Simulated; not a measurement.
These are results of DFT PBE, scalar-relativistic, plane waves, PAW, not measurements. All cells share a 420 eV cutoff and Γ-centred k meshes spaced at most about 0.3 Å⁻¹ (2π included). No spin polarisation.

All energies are static (0 K, no zero-point motion).

Problem. Order these relaxed structures of KCl by energy, lowest first, with the energy over the lowest of them.
A.

```
K Cl
1.0
     2.20598    1.27362   15.46615
    -2.20598    1.27362   15.46615
     0.00000   -2.54725   15.46615
K Cl
4 4
Direct
  0.70579 0.70579 0.70579
  0.53816 0.53816 0.53816
  0.62147 0.62147 0.62147
  0.45488 0.45488 0.45488
  0.99639 0.99639 0.99639
  0.82980 0.82980 0.82980
  0.24645 0.24645 0.24645
  0.08085 0.08085 0.08085
```

B.

```
K Cl
1.0
     0.00000    3.53491    3.53491
     3.53491    0.00000    3.53491
     3.53491    3.53491    0.00000
K Cl
1 1
Direct
  0.75000 0.75000 0.75000
  0.50000 0.50000 0.50000
```

C.

```
K Cl
1.0
     4.54307    0.00000    0.00000
     0.00000    4.54307    0.00000
     0.00000    0.00000    8.27180
K Cl
2 2
Direct
  0.00000 0.50000 0.00000
  0.50000 0.00000 0.50000
  0.50000 0.50000 0.25000
  0.50000 0.50000 0.75000
```

D.

```
K Cl
1.0
     3.83521    0.00000    0.00000
     0.00000    3.83521    0.00000
     0.00000    0.00000    3.83521
K Cl
1 1
Direct
  0.00000 0.00000 0.00000
  0.50000 0.50000 0.50000
```

Solution. A (0 meV/atom), D (49 meV/atom), B (66 meV/atom), C (128 meV/atom). Forms: A R3m; D caesium chloride type, Pm-3m; B zinc blende type, F-43m; C P4_2/mmc. Counting Cl atoms around K (those within 1.25 times the shortest such distance or 1.15 times the sum of covalent radii): A has K 6; D has K 8; B has K 4; C has K 4. Origin: A, invented, then shaken at random and relaxed again; B and C, invented; D, reached from a cell as deposited in COD, among other starts. Shaken at random and relaxed again, B came back. Shaken at random and relaxed again, C falls into A, 128 meV/atom lower, so it is a saddle point or a shallow minimum. The lowest form computed isn't among them: it has the rock salt type, space group Fm-3m (No. 225), 32.4 Å³/atom, is reached from a cell as deposited in COD and lies 29 meV/atom below the best shown.

Cells without such a test can be saddle points. Some candidate types were left out of the draw beforehand, so a known form may be missing.
